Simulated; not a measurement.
Wanted: the native input for a run.

```
Task                                : band structure
Functional                          : HSE03
Potentials or basis                 : built-in PAW
Cutoff                              : 420 eV (not typed: the program's choice for these potentials)
k mesh                              : 4 × 4 × 4
Occupations                         : fermi-dirac, width 0.05 eV
Spin                                : no spin polarisation
Path                                : [["G", "X", "W", "K", "G", "L", "U", "W", "L", "K"], ["U", "X"]]
Points for each segment of the path : 4
```

Crystal: LuSb.

```
Lu Sb
1.0
     0.00000    3.03933    3.03933
     3.03933    0.00000    3.03933
     3.03933    3.03933    0.00000
Lu Sb
1 1
Direct
  0.00000 0.00000 0.00000
  0.50000 0.50000 0.50000
```

The cell is a database's computed one.

These files were run (other wordings do the same):

input.yaml

```yaml
crystal:
  lattice:
    - [0.0, 3.0393308489, 3.0393308489]
    - [3.0393308489, 0.0, 3.0393308489]
    - [3.0393308489, 3.0393308489, 0.0]
  atoms:
    - { symbol: Lu, position: [0.0, 0.0, 0.0] }
    - { symbol: Sb, position: [0.5, 0.5, 0.5] }
hamiltonian:
  xc: { exchange: pbe, correlation: pbe, exx: { coeff: 0.25, omega: 0.3 } }
  pseudopotentials: { kind: paw }
kpoints:
  mp_grid: { grid: [4, 4, 4] }
  band_path:
    path:
      - [[0.0, 0.0, 0.0], [0.5, 0.0, 0.5], [0.5, 0.25, 0.75], [0.375, 0.375, 0.75], [0.0, 0.0, 0.0], [0.5, 0.5, 0.5], [0.625, 0.25, 0.625], [0.5, 0.25, 0.75], [0.5, 0.5, 0.5], [0.375, 0.375, 0.75]]
      - [[0.625, 0.25, 0.625], [0.5, 0.0, 0.5]]
    npoints: 4
scf:
  occupations: { method: fermi_dirac, width: 0.05 }
  n_extra_bands: 6
output:
  forces: true
  stress: true
  eigenvalues: true
  fatbands: false
```

Potentials or basis: built-in PAW.

Run with:

```console
$ dft run input.yaml --threads 2 --pin off --max-ram 5632MiB --backend cpu --events-out ev --progress --plain --runs-dir out
```

It gave:

```json
{
  "Pressure": "0.4 GPa",
  "Band gap on the k mesh": "none (metal or under the smearing width)"
}
```

Caveat: the k mesh is coarse (spacing up to 0.45 Å⁻¹), so the values aren't converged, least of all with exact exchange; spin-orbit coupling is left out, which moves the levels of the heavy elements; the PAW data sets come from PBE, with cores solved anew for the run's functional, which leaves a small shift of forces and pressure; the thresholds are loose for stress.

It took 98 s on 2 threads of Intel(R) Xeon(R) Platinum 8488C (Sapphire Rapids), on a shared host, peak memory 0.9 GiB.
